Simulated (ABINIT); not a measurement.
# MgO (Fm-3m) in ABINIT: settings compared

Aim: see how the results for MgO move with the level of theory and the settings. Levels: revPBE+D3, RPBE, AM05, PBEsol, LDA-PZ. Tasks: equation of state, band structure.

Everything below comes from runs of ABINIT 10.8.3 (patched build). Logs are shortened: lines on timing, memory, paths and dates and some standing lists are left out, and cuts for length are marked. The log counts tension as positive stress, the text compression.

**Experimental background.**

“Electronic structure of alkaline earth and post-transition metal oxides”, 2009, arxiv:0908.1581 quotes, for a bulk crystal of MgO: band gap 7.83 eV.

How close the calculation comes is told below.

## (1) The crystal as given

Symmetry: Fm-3m, No. 225, cubic system. The conventional cell has a = 4.194 Å, b = 4.194 Å, c = 4.194 Å, α = 90.00°, β = 90.00°, γ = 90.00°. Mg (site symmetry m-3m) has 6 O at 2.10 Å as nearest neighbours. O (site symmetry m-3m) has 6 Mg at 2.10 Å as nearest neighbours.

The cell is a database's computed one.

## (2) Equation of state, revPBE+D3

run.abi reads:

```
# Datasets: one volume each
ndtset 7
getwfk -1
scalecart1 3*0.9795861087
scalecart2 3*0.9864848297
scalecart3 3*0.9932883884
scalecart4 3*1.0000000000
scalecart5 3*1.0066227096
scalecart6 3*1.0131594038
scalecart7 3*1.0196128224

# Pseudopotentials
pp_dirpath "./"
pseudos "Mg.GGA_PBE-JTH.xml, O.GGA_PBE-JTH.xml"

# Structure
acell 3*1.0
rprim
     0.0000000000     3.9627583152     3.9627583152
     3.9627583152     0.0000000000     3.9627583152
     3.9627583152     3.9627583152     0.0000000000
ntypat 2
znucl 12 8
natom 2
typat 1 2
xred
     0.0000000000     0.0000000000     0.0000000000
     0.5000000000     0.5000000000     0.5000000000

# Plane-wave basis
ecut 23.0
pawecutdg 45.0

# k points
kptopt 1
ngkpt 11 11 11
nshiftk 1
shiftk 0.0 0.0 0.0

# Exchange and correlation
ixc 14
vdw_xc 6

# Bands and occupations
nband 12
occopt 3
tsmear 0.05 eV

# SCF cycle
nstep 100
tolvrs 1.0e-9

# Output
iomode 3
prtwf 1
prtden 0
prteig 0
prtebands 0
```

Potentials or basis: JTH PAW PBE v2.0.

Command:

```bash
abinit run.abi > log 2>&1
```

run.abo:

```text
.Version 10.8.3 of ABINIT
 DATASET    1 : space group Fm -3 m (#225); Bravais cF (face-center cubic)
================================================================================
 Values of the parameters that define the memory need for DATASET  1.
     intxc =       0    ionmov =       0      iscf =      17    lmnmax =       8
     lnmax =       4     mgfft =      24  mpssoang =       2    mqgrid =    3001
     natom =       2  nloc_mem =       2    nspden =       1   nspinor =       1
    nsppol =       1      nsym =      48    n1xccc =       1    ntypat =       2
    occopt =       3   xclevel =       2
       mpw =         626          nfft =       13824          nkpt =          56
 PAW method is used; the additional fine FFT grid is defined by:
   mgfftf=        36    nfftf =     46656
================================================================================
================================================================================
[... 71 lines left out ...]
 DATASET    7 : space group Fm -3 m (#225); Bravais cF (face-center cubic)
================================================================================
 Values of the parameters that define the memory need for DATASET  7.
     intxc =       0    ionmov =       0      iscf =      17    lmnmax =       8
     lnmax =       4     mgfft =      27  mpssoang =       2    mqgrid =    3001
     natom =       2  nloc_mem =       2    nspden =       1   nspinor =       1
    nsppol =       1      nsym =      48    n1xccc =       1    ntypat =       2
    occopt =       3   xclevel =       2
       mpw =         706          nfft =       19683          nkpt =          56
 PAW method is used; the additional fine FFT grid is defined by:
   mgfftf=        36    nfftf =     46656
================================================================================
================================================================================

--------------------------------------------------------------------------------
------------- Echo of variables that govern the present computation ------------
--------------------------------------------------------------------------------
 -outvars: echo values of preprocessed input variables --------
            acell      1.0000000000E+00  1.0000000000E+00  1.0000000000E+00 Bohr
              amu      2.43050000E+01  1.59994000E+01
             ecut      2.30000000E+01 Hartree
           getwfk          -1
                       outvar_i_n : Printing only first  50 k-points.
              ixc          14
           jdtset        1    2    3    4    5    6    7
                       outvar_i_n : Printing only first  50 k-points.
         kptrlatt       11    0    0      0   11    0      0    0   11
          kptrlen1     6.03876163E+01
          kptrlen2     6.08128952E+01
          kptrlen3     6.12323077E+01
          kptrlen4     6.16460521E+01
          kptrlen5     6.20543160E+01
          kptrlen6     6.24572774E+01
          kptrlen7     6.28551052E+01
            natom           2
            nband          12
           ndtset           7
            ngfft1         24      24      24
            ngfft2         24      24      24
            ngfft3         27      27      27
            ngfft4         27      27      27
            ngfft5         27      27      27
            ngfft6         27      27      27
            ngfft7         27      27      27
          ngfftdg          36      36      36
             nkpt          56
            nstep         100
             nsym          48
           ntypat           2
                       prtocc : prtvol=0, do not print more k-points.
           occopt           3
        pawecutdg      4.50000000E+01 Hartree
         pawxcdev           0
           prtden           0
        prtebands           0
           prteig           0
            rprim1     0.0000000000E+00  3.8818629977E+00  3.8818629977E+00
                       3.8818629977E+00  0.0000000000E+00  3.8818629977E+00
                       3.8818629977E+00  3.8818629977E+00  0.0000000000E+00
            rprim2     0.0000000000E+00  3.9092009617E+00  3.9092009617E+00
                       3.9092009617E+00  0.0000000000E+00  3.9092009617E+00
                       3.9092009617E+00  3.9092009617E+00  0.0000000000E+00
            rprim3     0.0000000000E+00  3.9361618205E+00  3.9361618205E+00
                       3.9361618205E+00  0.0000000000E+00  3.9361618205E+00
                       3.9361618205E+00  3.9361618205E+00  0.0000000000E+00
            rprim4     0.0000000000E+00  3.9627583152E+00  3.9627583152E+00
                       3.9627583152E+00  0.0000000000E+00  3.9627583152E+00
                       3.9627583152E+00  3.9627583152E+00  0.0000000000E+00
            rprim5     0.0000000000E+00  3.9890025127E+00  3.9890025127E+00
                       3.9890025127E+00  0.0000000000E+00  3.9890025127E+00
                       3.9890025127E+00  3.9890025127E+00  0.0000000000E+00
            rprim6     0.0000000000E+00  4.0149058520E+00  4.0149058520E+00
                       4.0149058520E+00  0.0000000000E+00  4.0149058520E+00
                       4.0149058520E+00  4.0149058520E+00  0.0000000000E+00
            rprim7     0.0000000000E+00  4.0404791903E+00  4.0404791903E+00
                       4.0404791903E+00  0.0000000000E+00  4.0404791903E+00
                       4.0404791903E+00  4.0404791903E+00  0.0000000000E+00
          spgroup         225
           tolvrs      1.00000000E-09
           tsmear      1.83746611E-03 Hartree
            typat      1  2
           useylm           1
           vdw_xc           6
                       outvars : Printing only first  50 k-points.
           xangst1     0.0000000000E+00  0.0000000000E+00  0.0000000000E+00
                       2.0541934328E+00  2.0541934328E+00  2.0541934328E+00
           xangst2     0.0000000000E+00  0.0000000000E+00  0.0000000000E+00
                       2.0686600604E+00  2.0686600604E+00  2.0686600604E+00
           xangst3     0.0000000000E+00  0.0000000000E+00  0.0000000000E+00
                       2.0829271324E+00  2.0829271324E+00  2.0829271324E+00
           xangst4     0.0000000000E+00  0.0000000000E+00  0.0000000000E+00
                       2.0970013913E+00  2.0970013913E+00  2.0970013913E+00
           xangst5     0.0000000000E+00  0.0000000000E+00  0.0000000000E+00
                       2.1108892225E+00  2.1108892225E+00  2.1108892225E+00
           xangst6     0.0000000000E+00  0.0000000000E+00  0.0000000000E+00
                       2.1245966794E+00  2.1245966794E+00  2.1245966794E+00
           xangst7     0.0000000000E+00  0.0000000000E+00  0.0000000000E+00
                       2.1381295072E+00  2.1381295072E+00  2.1381295072E+00
            xcart1     0.0000000000E+00  0.0000000000E+00  0.0000000000E+00
                       3.8818629977E+00  3.8818629977E+00  3.8818629977E+00
            xcart2     0.0000000000E+00  0.0000000000E+00  0.0000000000E+00
                       3.9092009617E+00  3.9092009617E+00  3.9092009617E+00
            xcart3     0.0000000000E+00  0.0000000000E+00  0.0000000000E+00
                       3.9361618205E+00  3.9361618205E+00  3.9361618205E+00
            xcart4     0.0000000000E+00  0.0000000000E+00  0.0000000000E+00
                       3.9627583152E+00  3.9627583152E+00  3.9627583152E+00
            xcart5     0.0000000000E+00  0.0000000000E+00  0.0000000000E+00
                       3.9890025127E+00  3.9890025127E+00  3.9890025127E+00
            xcart6     0.0000000000E+00  0.0000000000E+00  0.0000000000E+00
                       4.0149058520E+00  4.0149058520E+00  4.0149058520E+00
            xcart7     0.0000000000E+00  0.0000000000E+00  0.0000000000E+00
                       4.0404791903E+00  4.0404791903E+00  4.0404791903E+00
             xred      0.0000000000E+00  0.0000000000E+00  0.0000000000E+00
                       5.0000000000E-01  5.0000000000E-01  5.0000000000E-01
            znucl       12.00000    8.00000

================================================================================

 chkinp: Checking input parameters for consistency, jdtset=   1.

 chkinp: Checking input parameters for consistency, jdtset=   2.

 chkinp: Checking input parameters for consistency, jdtset=   3.

 chkinp: Checking input parameters for consistency, jdtset=   4.
[... 31 lines left out ...]
 getcut: wavevector=  0.0000  0.0000  0.0000  ngfft=  24  24  24
         ecut(hartree)=     23.000   => boxcut(ratio)=   2.02501

 Fine grid specifications (used for densities):

 getcut: wavevector=  0.0000  0.0000  0.0000  ngfft=  36  36  36
         ecut(hartree)=     45.000   => boxcut(ratio)=   2.17158

--- Pseudopotential description ------------------------------------------------
- pspini: atom type   1  psp file is ./Mg.GGA_PBE-JTH.xml
 Pseudopotential format is: paw10
 basis_size (lnmax)=  4 (lmn_size=  8), orbitals=   0   0   1   1
 Spheres core radius: rc_sph= 1.90157919
 Shapefunction is SIN type: shapef(r)=[sin(pi*r/rshp)/(pi*r/rshp)]**2
 Radius for shape functions =  1.70710089
 Compensation charge density is not taken into account in XC energy/potential

- pspini: atom type   2  psp file is ./O.GGA_PBE-JTH.xml
 Pseudopotential format is: paw10
 basis_size (lnmax)=  4 (lmn_size=  8), orbitals=   0   0   1   1
 Spheres core radius: rc_sph= 1.41465230
 Shapefunction is SIN type: shapef(r)=[sin(pi*r/rshp)/(pi*r/rshp)]**2
 Radius for shape functions =  1.20231231
 Compensation charge density is not taken into account in XC energy/potential

   2.59069307E+02                                ecore*ucvol(ha*bohr**3)
--------------------------------------------------------------------------------

[... 7 lines left out ...]

     iter   Etot(hartree)      deltaE(h)  residm     nres2
 ETOT  1  -77.972014859627    -7.797E+01 1.600E+01 1.679E+01
 ETOT  2  -79.821930224931    -1.850E+00 4.926E-02 4.348E+00
 ETOT  3  -79.810892835067     1.104E-02 1.060E-02 1.072E+00
 ETOT  4  -79.810775361750     1.175E-04 7.075E-03 2.593E-02
 ETOT  5  -79.810929094923    -1.537E-04 4.521E-04 3.225E-03
 ETOT  6  -79.810936160267    -7.065E-06 2.199E-04 7.801E-04
 ETOT  7  -79.810934184746     1.976E-06 2.603E-04 3.256E-05
 ETOT  8  -79.810934231349    -4.660E-08 1.087E-04 4.503E-06
 ETOT  9  -79.810934246889    -1.554E-08 9.463E-05 5.541E-07
 ETOT 10  -79.810934246321     5.682E-10 3.908E-05 2.123E-08
 ETOT 11  -79.810934246317     4.320E-12 3.741E-05 2.496E-09
[... 1231 lines left out ...]
 Cartesian components of stress tensor (hartree/bohr^3)
  sigma(1 1)=  2.00061113E-04  sigma(3 2)=  0.00000000E+00
  sigma(2 2)=  2.00061113E-04  sigma(3 1)=  0.00000000E+00
  sigma(3 3)=  2.00061113E-04  sigma(2 1)=  0.00000000E+00

-Cartesian components of stress tensor (GPa)         [Pressure= -5.8860E+00 GPa]
- sigma(1 1)=  5.88600116E+00  sigma(3 2)=  0.00000000E+00
- sigma(2 2)=  5.88600116E+00  sigma(3 1)=  0.00000000E+00
- sigma(3 3)=  5.88600116E+00  sigma(2 1)=  0.00000000E+00

== END DATASET(S) ==============================================================
================================================================================

 -outvars: echo values of variables after computation  --------
            acell      1.0000000000E+00  1.0000000000E+00  1.0000000000E+00 Bohr
           etotal1    -7.9810934246E+01
           etotal2    -7.9811937826E+01
           etotal3    -7.9812602219E+01
           etotal4    -7.9812964326E+01
           etotal5    -7.9813051297E+01
           etotal6    -7.9812892631E+01
           etotal7    -7.9812514425E+01
            fcart1    -0.0000000000E+00 -0.0000000000E+00 -0.0000000000E+00
                      -0.0000000000E+00 -0.0000000000E+00 -0.0000000000E+00
            fcart2    -0.0000000000E+00 -0.0000000000E+00 -0.0000000000E+00
                      -0.0000000000E+00 -0.0000000000E+00 -0.0000000000E+00
            fcart3    -0.0000000000E+00 -0.0000000000E+00 -0.0000000000E+00
                      -0.0000000000E+00 -0.0000000000E+00 -0.0000000000E+00
            fcart4    -0.0000000000E+00 -0.0000000000E+00 -0.0000000000E+00
                      -0.0000000000E+00 -0.0000000000E+00 -0.0000000000E+00
            fcart5    -0.0000000000E+00 -0.0000000000E+00 -0.0000000000E+00
                      -0.0000000000E+00 -0.0000000000E+00 -0.0000000000E+00
            fcart6    -0.0000000000E+00 -0.0000000000E+00 -0.0000000000E+00
                      -0.0000000000E+00 -0.0000000000E+00 -0.0000000000E+00
            fcart7    -0.0000000000E+00 -0.0000000000E+00 -0.0000000000E+00
                      -0.0000000000E+00 -0.0000000000E+00 -0.0000000000E+00
            rprim1     0.0000000000E+00  3.8818629977E+00  3.8818629977E+00
[... 30 lines left out ...]
           strten6     1.1628958635E-04  1.1628958635E-04  1.1628958635E-04
                       0.0000000000E+00  0.0000000000E+00  0.0000000000E+00
           strten7     2.0006111300E-04  2.0006111300E-04  2.0006111300E-04
                       0.0000000000E+00  0.0000000000E+00  0.0000000000E+00
           xangst1     0.0000000000E+00  0.0000000000E+00  0.0000000000E+00
                       2.0541934328E+00  2.0541934328E+00  2.0541934328E+00
           xangst2     0.0000000000E+00  0.0000000000E+00  0.0000000000E+00
                       2.0686600604E+00  2.0686600604E+00  2.0686600604E+00
           xangst3     0.0000000000E+00  0.0000000000E+00  0.0000000000E+00
                       2.0829271324E+00  2.0829271324E+00  2.0829271324E+00
           xangst4     0.0000000000E+00  0.0000000000E+00  0.0000000000E+00
                       2.0970013913E+00  2.0970013913E+00  2.0970013913E+00
           xangst5     0.0000000000E+00  0.0000000000E+00  0.0000000000E+00
                       2.1108892225E+00  2.1108892225E+00  2.1108892225E+00
           xangst6     0.0000000000E+00  0.0000000000E+00  0.0000000000E+00
                       2.1245966794E+00  2.1245966794E+00  2.1245966794E+00
           xangst7     0.0000000000E+00  0.0000000000E+00  0.0000000000E+00
                       2.1381295072E+00  2.1381295072E+00  2.1381295072E+00
             xred      0.0000000000E+00  0.0000000000E+00  0.0000000000E+00
                       5.0000000000E-01  5.0000000000E-01  5.0000000000E-01
 Calculation completed.
```

It took 87 s on 1 thread of Arm Neoverse V1, shared host; peak memory 0.13 GiB.

What came out:

| Quantity | Value |
| --- | --- |
| Equilibrium volume | 9.38 Å³/atom |
| Bulk modulus | 150 GPa |
| Pressure derivative of the bulk modulus | 4.4 |

Energy against volume, from the lowest point:
| volume (Å³/atom) | energy (meV/atom) |
| --- | --- |
| 8.668 | 28.80 |
| 8.853 | 15.15 |
| 9.037 | 6.11 |
| 9.221 | 1.18 |
| 9.406 | 0.00 |
| 9.590 | 2.16 |
| 9.775 | 7.30 |

Caveat: pressures at fixed basis lie under the slope of the energies; the PAW data sets were made with another functional, which shifts forces and pressure a little.

## (3) Equation of state, RPBE

Edit run.abi of step 2 so:

```diff
@@ -16,7 +16,7 @@
 # Structure
-acell 3*1.0
+acell 5.6041865537 5.6041865537 5.6041865537
 rprim
-     0.0000000000     3.9627583152     3.9627583152
-     3.9627583152     0.0000000000     3.9627583152
-     3.9627583152     3.9627583152     0.0000000000
+     0.0000000000     0.7071067812     0.7071067812
+     0.7071067812     0.0000000000     0.7071067812
+     0.7071067812     0.7071067812     0.0000000000
 ntypat 2
@@ -30,3 +30,3 @@
 # Plane-wave basis
-ecut 23.0
+ecut 625.861884 eV
 pawecutdg 45.0
@@ -40,4 +40,3 @@
 # Exchange and correlation
-ixc 14
-vdw_xc 6
+ixc 15
 
@@ -58 +57,2 @@
 prtebands 0
+enunit 2
```

Potentials or basis: JTH PAW PBE v2.0.

Command:

```bash
abinit run.abi > log 2>&1
```

It took 86 s on 1 thread of Arm Neoverse V1, shared host; peak memory 0.13 GiB.

It converged, with:

```
Equilibrium volume : 9.92 Å³/atom (rough: see the caveat)
Bulk modulus       : 138 GPa (rough)
```

Energy against volume, from the lowest point:
```csv
volume (Å³/atom),energy (meV/atom)
8.668,84.74
8.853,59.22
9.037,38.85
9.221,23.14
9.406,11.69
9.590,4.10
9.775,0.00
```

Caveat: pressures at fixed basis lie under the slope of the energies; the minimum lies near or beyond the end of the volumes run; the PAW data sets were made with another functional, which shifts forces and pressure a little.

(Continued in part 2 of 2.)
